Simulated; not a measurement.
**TiPd2: relaxation of cell and atoms with RPBE**

Crystal: TiPd2.

```
Pd Ti
1.0
    -1.63740    1.63740    4.38823
     1.63740   -1.63740    4.38823
     1.63740    1.63740   -4.38823
Pd Ti
2 1
Cartesian
  0.0000 0.0000 3.0115
  0.0000 0.0000 5.7650
  0.0000 0.0000 0.0000
```

The cell comes from a database or a generator and needn't be the stable form of this composition.

```yaml
Program: an electronic-structure code
Task: relaxation of cell and atoms
Functional: RPBE
Potentials_or_basis: built-in PAW
Cutoff: "420 eV (not typed: the program's choice for these potentials)"
k_mesh: 11 × 11 × 11
Occupations: fermi-dirac, width 0.05 eV
Spin: no spin polarisation
```

```json
{
  "Relaxed volume": "16.00 Å³/atom",
  "Relaxed cell": "a = 4.992 Å, b = 4.992 Å, c = 4.992 Å, α = 141.43°, β = 141.43°, γ = 55.69°",
  "Space group after relaxing (to 0.05 Å)": "I4/mmm (No. 139)",
  "Energy gained by relaxing": "2.9 meV/atom",
  "Ionic steps": "6",
  "Pressure after relaxing": "0.0 GPa",
  "Band gap on the k mesh": "none (metal or under the smearing width)"
}
```

The path:
```csv
step,energy change (eV),largest force (eV/Å),volume (Å³)
1,0.0000,0.0010,47.06
2,-0.0008,0.0663,48.86
3,-0.0082,0.0161,48.03
4,-0.0082,0.0077,48.02
5,-0.0083,0.0003,48.00
6,-0.0086,0.0002,48.00
```

Final structure:
```
CELL_PARAMETERS angstrom
-1.64883 1.64883 4.41379
1.64883 -1.64883 4.41379
1.64883 1.64883 -4.41379
ATOMIC_POSITIONS crystal
Pd 0.34348 0.34348 0.00000
Pd 0.65652 0.65652 0.00000
Ti 0.00000 0.00000 0.00000
```

Levels at points of the mesh, in eV from the Fermi level:
```
           k point  band 22  band 23  band 24  band 25  band 26  band 27
(0.00, 0.00, 0.00)    -2.32    -1.47    -0.50     0.89     0.89     0.90
```

Run time: 88 s on 2 threads of Intel(R) Xeon(R) Processor @ 2.50GHz (Skylake/Cascade Lake) (shared host), peak memory 0.47 GiB.

Caveat: the plane-wave basis is chosen anew once the cell has moved, so the energies of steps on either side of that aren't comparable; the PAW data sets come from PBE, with cores solved anew for the run's functional, which leaves a small shift of forces and pressure.
